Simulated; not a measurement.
## NbRu: the effect of functional

NbRu:

```
Ru Nb
1.0
     3.14097    0.00000    0.00000
     0.00000    3.14097    0.00000
     0.00000    0.00000    3.14097
Ru Nb
1 1
Cartesian
  1.5705 1.5705 1.5705
  0.0000 0.0000 0.0000
```

The cell isn't the ideal one: volume scaled by 0.96.

Alike in all runs:

| Item | Value |
| --- | --- |
| Program | unnamed code |
| Task | single point |
| Potentials or basis | built-in PAW |
| k mesh | 8 × 8 × 8 |
| Occupations | fermi-dirac, width 0.05 eV |
| Spin | no spin polarisation |

```tsv
functional	cutoff	pressure (GPa)
LDA	420 eV (not typed: the program's choice for these potentials)	-5.1
PBEsol	420 eV (not typed: the program's choice for these potentials)	?
r2SCAN	500 eV (not typed: the program's choice for these potentials)	4.7
```

**Question.** What does the run with functional PBEsol give?

**Answer.** Pressure -0.2 GPa.

Caveats: the PAW data sets come from PBE, with cores solved anew for the run's functional, which leaves a small shift of forces and pressure.

Wall times with 2 atoms in the input: LDA single point, 1.7 s; PBEsol single point, 1.7 s; r2SCAN single point, 3.2 s. They ran on 2 threads of Intel Xeon at 2.5 GHz (Skylake/Cascade Lake). The times give a sense of scale, and aren't a controlled comparison. The hosts were shared with other jobs. The program was a development build.
